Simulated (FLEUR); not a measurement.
## NiPt: single point with PBEsol

NiPt:

```xyz
2
Lattice="1.3069 0.7545 4.0837 -1.3069 0.7545 4.0837 0.0000 -1.5091 4.0837" Properties=species:S:1:pos:R:3 pbc="T T T"
Pt    0.0000    0.0000    6.1255
Ni    0.0000    0.0000    0.0000
```

The cell comes from a database or a generator and needn't be the stable form of this composition.

| Item | Value |
| --- | --- |
| Program | FLEUR MaX-R8.1 (later development tree) |
| Task | single point |
| Functional | PBEsol |
| Potentials or basis | all-electron |
| Basis | FLAPW |
| Kmax | 5.33 1/bohr |
| k mesh | 11 × 11 × 11 |
| Occupations | fermi-dirac, width 0.05 eV |
| Spin | collinear spin, ferromagnetic start |
| Starting moments | [0.0, 1.0] μB |

* Band gap on the k mesh: none (metal or under the smearing width)
* Net moment: 0.95 μB per cell
* Site moments: Pt +0.24; Ni +0.75 μB
* Valence electrons inside the program's atomic spheres: Pt 15.40; Ni 15.93 (radii Pt 2.18, Ni 1.84 bohr)

Levels at points of the mesh, in eV from the Fermi level:
Spin up:
```csv
k point,band 15,band 16,band 17,band 18,band 19,band 20,band 21,band 22,band 23,band 24
"(0.00, 0.00, 0.00)",-2.69,-1.43,-1.43,-0.31,-0.22,-0.22,7.18,15.11,18.74,20.14
```
Spin down:
```csv
k point,band 14,band 15,band 16,band 17,band 18,band 19,band 20,band 21,band 22,band 23
"(0.00, 0.00, 0.00)",-2.50,-2.06,-0.86,-0.86,-0.30,0.39,0.39,7.44,15.13,18.70
```

Core levels (eV from the Fermi level):
| atom | levels |
| --- | --- |
| 1 Pt | 1s1/2 -78285.1, 2s1/2 -13740.3, 2p1/2 -13168.6, 2p3/2 -11440.3, 3s1/2 -3225.2, 3p1/2 -2968.8, 3p3/2 -2588.9, 4s1/2 -690.8, 3d3/2 -2162.3, 3d5/2 -2080.4, 4p1/2 -582.1, 4p3/2 -491.5, 4d3/2 -313.6, 4d5/2 -296.8, 4f5/2 -69.5, 4f7/2 -66.0 |
| 2 Ni | 1s1/2 -8194.6, 2s1/2 -972.8, 2p1/2 -847.8, 2p3/2 -830.3 |

Run time: 22 min on 1 thread of Intel(R) Xeon(R) Processor @ 2.50GHz (Skylake/Cascade Lake) (shared host), peak memory 0.12 GiB.

Spin-orbit coupling is left out, which matters for the levels of Pt.
